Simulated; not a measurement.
**Ti$_{2}$CS: relaxation**

The input file (plane waves):

```yaml
crystal:
  lattice:
    - [1.623976, 2.812808, 0.0]
    - [-1.623976, 2.812808, 0.0]
    - [0.0, 0.0, 11.332421]
  atoms:
    - { symbol: Ti, position: [0.33333, 0.33334, 0.099] }
    - { symbol: Ti, position: [0.66666, 0.66667, 0.599] }
    - { symbol: Ti, position: [0.33333, 0.33334, 0.401] }
    - { symbol: Ti, position: [0.66667, 0.66667, 0.901] }
    - { symbol: C, position: [0.0, 0.0, 0.0] }
    - { symbol: C, position: [0.0, 0.0, 0.5] }
    - { symbol: S, position: [0.66667, 0.66666, 0.25] }
    - { symbol: S, position: [0.33334, 0.33333, 0.75] }
  symmetry: { tolerance: 0.0003 }
kpoints:
  mp_grid: { grid: [11, 11, 3], shift: [0, 0, 0] }
magnetization:
  spin_polarized: false
scf:
  occupations: { method: fermi_dirac }
  lower_state_search: "off"
hamiltonian:
  pseudopotentials: { kind: paw }
  xc: pbe
basis:
  ecutwfc: 420
  fft_grid_basis: typed
relax:
  max_steps: 40
  f_tol: 0.03
output:
  forces: true
  stress: true
  eigenvalues: true
  bader: true
  populations: true
  elf: true
  write_potential: true
  volumetric_format: npy
  dos:
    e_range: [-12, 8]
    de: 0.05
    projected: { site_lists: { C: [C], S: [S], Ti: [Ti] } }
  write_density: true
checkpoint:
  read: saved_state
```

Launch command:

```bash
dft run input.yaml --threads 2 --pin off --max-ram 2560MiB --backend cpu --events-out ev --progress --plain --runs-dir out
```

Origin of the cell: a database entry, scaled a little.

The smearing width isn't typed, so it takes its default of 0.1 eV.

The saved state is a converged single point of the same cell.

Steps:

```csv
step,ΔF (meV/atom),max force component (eV/Å),SCF iterations,step was
1,0.0,0.141,6,accepted
2,-0.2,0.024,6,accepted
3,-0.2,0.024,6,accepted
```

The starting structure.

Space group P6_3/mmc (No. 194); the run's cell has a = 3.248 Å, b = 3.248 Å, c = 11.332 Å, α = 90.00°, β = 90.00°, γ = 60.00°. Shortest distances: C–Ti 2.19 Å, S–Ti 2.54 Å, Ti–Ti 2.92 Å, S–S 3.25 Å, C–C 3.25 Å, C–S 3.40 Å.

After:

Space group P6_3/mmc (No. 194); the run's cell has a = 3.248 Å, b = 3.248 Å, c = 11.332 Å, α = 90.00°, β = 90.00°, γ = 60.00°. Shortest distances: C–Ti 2.18 Å, S–Ti 2.54 Å, Ti–Ti 2.91 Å, C–C 3.25 Å, S–S 3.25 Å, C–S 3.40 Å.

```yaml
crystal:
  lattice:
    - [1.62398, 2.81281, 0.00000]
    - [-1.62398, 2.81281, 0.00000]
    - [0.00000, 0.00000, 11.33242]
  atoms:
    - { symbol: Ti, position: [0.33333, 0.33333, 0.09836] }
    - { symbol: Ti, position: [0.66667, 0.66667, 0.59836] }
    - { symbol: Ti, position: [0.33333, 0.33333, 0.40164] }
    - { symbol: Ti, position: [0.66667, 0.66667, 0.90164] }
    - { symbol: C, position: [0.00000, 0.00000, 0.00000] }
    - { symbol: C, position: [0.00000, 0.00000, 0.50000] }
    - { symbol: S, position: [0.66667, 0.66667, 0.25000] }
    - { symbol: S, position: [0.33333, 0.33333, 0.75000] }
```

| Property | Result |
| --- | --- |
| Free energy lowered by | 0.2 meV/atom |
| Final pressure | -5.52 GPa |
| Relaxation steps listed | 3 |

Caveats: no moments, though an odd count or open d shells may carry them; the SCF threshold is looser than advised for a stress; the relaxation held the start's symmetry, so the end may be a saddle point.

It ran for 76 s on 2 threads of Arm Neoverse N1 (shared host), peak memory 0.46 GiB, from a saved density.
